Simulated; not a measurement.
# YTl: what a set of calculations says

Plane-wave DFT with scalar-relativistic PAW potentials. The crystal relaxes under PBE to Pm-3m with a = 3.803 Å, 27.49 Å³/atom. No spin polarisation.

```
Y Tl
1.0
     3.80259    0.00000    0.00000
     0.00000    3.80259    0.00000
     0.00000    0.00000    3.80259
Y Tl
1 1
Direct
  0.50000 0.50000 0.50000
  0.00000 0.00000 0.00000
```

Each line comes from a run of its own, at the level named and at that level's relaxed cell.

- Compression. PBE: B0 = 54 GPa, B' = 4.4.
- Elasticity. PBE: B = 54, G = 15, E = 42 GPa, ν = 0.37 (Hill); the softest strain has 12 GPa, and in a metal so soft a constant, and with it G and E, hangs on mesh and smearing.
- Under pressure. PBE: at 40 GPa the volume is 71.4 % of its rest value, relaxed within the start's symmetry (group found there: Pm-3m).

All values are for 0 K without zero-point motion.

Spin–orbit coupling is left out, which can shift energies with elements as heavy as these.

Cost: 15 of the runs behind this (inputs of 2 atoms) took 3.7 to 52 s of wall time each (median 10 s), on one thread of Arm Neoverse V1 (where recorded). Some hosts were shared, and the program was a development build.
